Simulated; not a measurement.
A run on SrHfO₃ (Pm-3m) from a database structure left the output below. The input holds the cell as the database lists it.

Starting structure:
```
CELL_PARAMETERS angstrom
4.14121 0.00000 0.00000
0.00000 4.14121 0.00000
0.00000 0.00000 4.14121
ATOMIC_POSITIONS crystal
Sr 0.50000 0.50000 0.50000
Hf 0.00000 0.00000 0.00000
O 0.00000 0.50000 0.00000
O 0.00000 0.00000 0.50000
O 0.50000 0.00000 0.00000
```

What the program printed (shortened):
```
Functional definition: PBE
Crystal: 5 atoms, lattice volume = 71.020 Å³
Basis set: ecut = 420 eV, 1357 PW (Γ)
Bands: 33, of which v1, the nominal top of the filled ones, is band 27 counted from 1 (26 counted from 0)
Symmetry: 48 space group operations
Space group: Pm-3m (ITA 221)
k-points: 20 of 216
preconditioner: auto → Resta (q_TF=auto, 2.607 Å⁻¹)  ε∞=4.3  [insulator: Δε(μ)=3.763 eV  σ=0.020 eV  ℏωp=31.2 eV]
relax step 1: F+E_penalty+E_count = -20976.94252698 eV  P = +1.073 GPa  Ω = 71.020 Å³
relax step 2: F+E_penalty+E_count = -20976.94169509 eV  P = -0.430 GPa  Ω = 71.663 Å³
relax step 3: F+E_penalty+E_count = -20976.94254866 eV  P = -0.005 GPa  Ω = 71.478 Å³
relax step 4: F+E_penalty+E_count = -20976.94401780 eV  P = +0.037 GPa  Ω = 71.478 Å³  (SCF on a basis re-selected at this cell)
SCF converged after 7 iterations
Free energy (F): -20976.944018 eV
Fermi energy:    12.511963 eV
--- Per-component energies (eV) ---
  E_band       = -143.397789
  E_kinetic    = 1192.251056
  E_local      = -8331.852986
  E_nonlocal   = -896.914983
  E_hartree    = 3665.519342
  E_xc         = -696.377685
  E_vxc        = -712.795281
  E_paw        = -10096.913137
  E_vpaw       = 1274.868377
  E_ewald      = -5812.663121
--- Stress (GPa, compression-positive) ---
        0.036866       0.000000       0.000000
        0.000000       0.036866       0.000000
        0.000000       0.000000       0.036866
  P = ⅓ Tr σ = 0.0369 GPa (0.369 kbar)
--- Relaxed structure (3 steps of the walk, 3 accepted, 1 SCFs on fresh bases) ---
  F+E_penalty+E_count = -20976.94401780 eV
  cell:  # Å, volume = 71.4776 Å³
    - [4.150081, 0.000000, 0.000000]
    - [0.000000, 4.150081, 0.000000]
    - [0.000000, 0.000000, 4.150081]
  atoms:
    - { symbol: Sr, position: [0.500000, 0.500000, 0.500000] }
    - { symbol: Hf, position: [0.000000, 0.000000, 0.000000] }
    - { symbol: O, position: [0.000000, 0.500000, 0.000000] }
    - { symbol: O, position: [0.000000, 0.000000, 0.500000] }
    - { symbol: O, position: [0.500000, 0.000000, 0.000000] }
```

**Question.** Which of these blocks stood in the input: relax, gw, phonons, dielectric, magnetization (spin_orbit)?

**Answer.** relax. The relax steps with a changing cell volume need the relax block with cell.

**Question.** Which k mesh was typed?

**Answer.** 6×6×6, Γ-centred.

**Question.** How were the bands filled?

**Answer.** With smearing of width σ = 0.02 eV (Fermi-Dirac in this run).

Run as `dft run input.yaml --threads 2 --pin off --max-ram 29491MiB --backend cpu --events-out ev --progress --plain --runs-dir out`. Wall time 4.5 s on 2 threads of AMD EPYC 7R13 Processor (Zen 3), with other jobs on the host, load about 0.8 per core; peak host memory 0.53 GiB.

(Simulation; spin polarisation is off.)
